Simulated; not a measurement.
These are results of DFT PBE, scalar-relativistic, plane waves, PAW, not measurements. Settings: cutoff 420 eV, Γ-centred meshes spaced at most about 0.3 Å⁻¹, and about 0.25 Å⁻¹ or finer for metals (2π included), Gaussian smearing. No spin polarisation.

These are static total energies at zero pressure.

Compare these two cells of MoP, each relaxed at this level.

A.

```xyz
2
Lattice="3.2403 0.0000 0.0000 -1.6201 2.8062 0.0000 0.0000 0.0000 3.1959" Properties=species:S:1:pos:R:3 pbc="T T T"
Mo    0.0000    0.0000    0.0000
P     0.0000    1.8708    1.5979
```

B.

```xyz
4
Lattice="3.4234 0.0000 0.0000 0.0000 3.4234 0.0000 0.0000 0.0000 5.1035" Properties=species:S:1:pos:R:3 pbc="T T T"
Mo    0.0000    1.7117    1.7467
Mo    1.7117    0.0000    3.3568
P     0.0000    0.0000    0.0000
P     1.7117    1.7117    0.0000
```

Question: Which would you expect to be lower, and how large is the difference?

Answer: A is lower, by 0.64 eV/atom. A has the tungsten carbide type, space group P-6m2 (No. 187), 14.5 Å³/atom and no gap on its mesh; B has the litharge type, space group P4/nmm (No. 129), 15.0 Å³/atom and no gap. Counting P atoms around Mo (those within 1.25 times the shortest such distance or 1.15 times the sum of covalent radii), A has Mo 6 and B has Mo 4. B holds P–P nets (shortest 2.42 Å); in A the shortest P–P distance is 3.20 Å. Origin: A, reached from a cell as deposited in COD, among other starts; B, invented. Shaken at random and relaxed again, A came back. Checks on A: no imaginary mode at Γ (other wave vectors untested).

Cells without such a test can be saddle points.
